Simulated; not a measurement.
# Settings compared: BaBiAu

Input:

```yaml
crystal:
  lattice:
    - [2.432599, 4.213385, 0.0]
    - [-2.432599, 4.213385, 0.0]
    - [0.0, 0.0, 9.201656]
  atoms:
    - { symbol: Bi, position: [0.3333, 0.3334, 0.75] }
    - { symbol: Bi, position: [0.6666, 0.6667, 0.25] }
    - { symbol: Au, position: [0.0, 0.0, 0.0] }
    - { symbol: Au, position: [0.0, 0.0, 0.5] }
    - { symbol: Ba, position: [0.3333, 0.3334, 0.25] }
    - { symbol: Ba, position: [0.6666, 0.6667, 0.75] }
  symmetry: { tolerance: 0.0003 }
kpoints:
  mp_grid: { grid: [4, 4, 2], shift: [0, 0, 0] }
magnetization:
  spin_polarized: false
scf:
  occupations: { method: fermi_dirac, width: 0.0217 }
hamiltonian:
  pseudopotentials: { kind: paw }
  xc: pbe
basis:
  ecutwfc: 420
output:
  forces: true
  stress: true
  eigenvalues: true
```

Launch command:

```bash
dft run input.yaml --threads 1 --pin off --max-ram 2560MiB --backend cpu --events-out ev --progress --plain --runs-dir out
```

Origin of the cell: a database entry, scaled a little.

Output of this run (shortened):

```
SCF iter   1: F=—  HF=-62987.590149 eV  Δρ=3.50e-3  dr2=5.91e-2  defer=1
SCF iter   2: F=—  HF=-62987.581466 eV  Δρ=1.86e-3  dr2=1.49e-2  defer=18
SCF iter   3: F=—  HF=-62987.578608 eV  Δρ=7.25e-4  dr2=2.91e-3  defer=10
SCF iter   4: F=—  HF=-62987.578056 eV  Δρ=2.38e-4  dr2=2.27e-4  defer=10
SCF iter   5: F=—  HF=-62987.578093 eV  Δρ=5.79e-5  dr2=8.00e-6  defer=10
SCF iter   6: F=—  HF=-62987.578036 eV  Δρ=1.31e-5  dr2=3.69e-7  defer=10
SCF iter   7: F=-62987.578037 eV  HF=-62987.578037 eV  Δρ=2.94e-6  dr2=1.67e-8
SCF 1 converged in 7 iterations: F = -62987.578037 eV  dr2 = 1.67e-8
SCF converged after 7 iterations
Free energy (F): -62987.578037 eV
Harris-Foulkes:  -62987.578037 eV  (|F-HF|=8.06e-9)
Internal energy: -62987.570920 eV  (E = F + TS)
E sigma→0 (E₀):  -62987.574478 eV
Entropy (-TS):   -0.007117 eV (-1.186 meV/atom)
Fermi energy:    10.816427 eV
--- Per-component energies (eV) ---
  E_band       = -978.977617
  E_kinetic    = 2174.023730
  E_local      = -9089.004990  (includes V_loc(G=0)·N_el)
  E_nonlocal   = 1381.892211
  E_hartree    = 3520.576807
  E_xc         = -1100.826930
  E_vxc        = -1118.307945  (∫ρ·V_xc dr)
  E_paw        = -51192.819321  (= ΣΔE_a)
  E_vpaw       = -1368.746694  (= ΣTr[D̂ρ^β])
  E_aug_tail   = 0.001992  (compensation charges beyond the density's cutoff)
  E_ewald      = -8681.414419
  E_smearing   = -0.007117  (= −TS)
  Σ components = -62987.578037   (vs F -62987.578037, Δ=0.00e0)
--- Forces (eV/Å), atoms counted from 1 ---
  atom   1  Bi     0.000000     0.000000     0.000000
  atom   2  Bi     0.000000     0.000000     0.000000
  atom   3  Au     0.000000     0.000000     0.000000
  atom   4  Au     0.000000    -0.000000     0.000000
  atom   5  Ba     0.000000     0.000000     0.000000
  atom   6  Ba     0.000000    -0.000000     0.000000
  max |Σ_I F_I| component: 2.78e-17 eV/Å
--- Stress (GPa, compression-positive) ---
       21.555448       0.000000       0.000000
       -0.000000      21.555448       0.000000
        0.000000       0.000000      -5.686200
  P = ⅓ Tr σ = 12.4749 GPa (124.749 kbar)
```

The same input was run again with these changes:

1. `scf.occupations.method` fermi_dirac → cold; `scf.occupations.width` 0.0217 → 0.001
2. `scf.lower_state_search` default → light
3. `scf.mixing.algorithm` default → broyden; `scf.mixing.beta` default → 0.3; `scf.mixing.ndim` default → 4; `kpoints.mp_grid.shift` [0, 0, 0] → [0.5, 0.5, 0.5]
4. `scf.mixing` default → { algorithm: anderson, beta: 1.0, ndim: 1, preconditioner: none }; `scf.max_iter` default → 100

| run | end | SCF iterations | P (GPa) | max force component (eV/Å) | gap on mesh (eV) | moment (μB) | ΔE(σ→0) (meV/atom) |
| --- | --- | --- | --- | --- | --- | --- | --- |
| base | converged | 7 | 12.47 | 0.000 | none | – | 0 |
| 1 | converged | 7 | 12.46 | 0.000 | none | – | 0.17 |
| 2 | converged | 7 | 12.47 | 0.000 | none | – | 0.00 |
| 3 | converged | 9 | 12.88 | 0.079 | – | – | 17.22 |
| 4 | converged | 50 | 12.47 | 0.000 | none | – | 0.00 |

Energies are compared only where functional, datasets, charge and starting cell are the same.

Caveats of the base run: no spin-orbit coupling, though heavy elements are present; the k mesh is coarse if the cell is a metal.

Run 3: the k mesh keeps only part of the crystal's symmetry.

The base run took 5.4 s of wall time on 1 CPU thread(s) of a shared host, from the program's own first density.
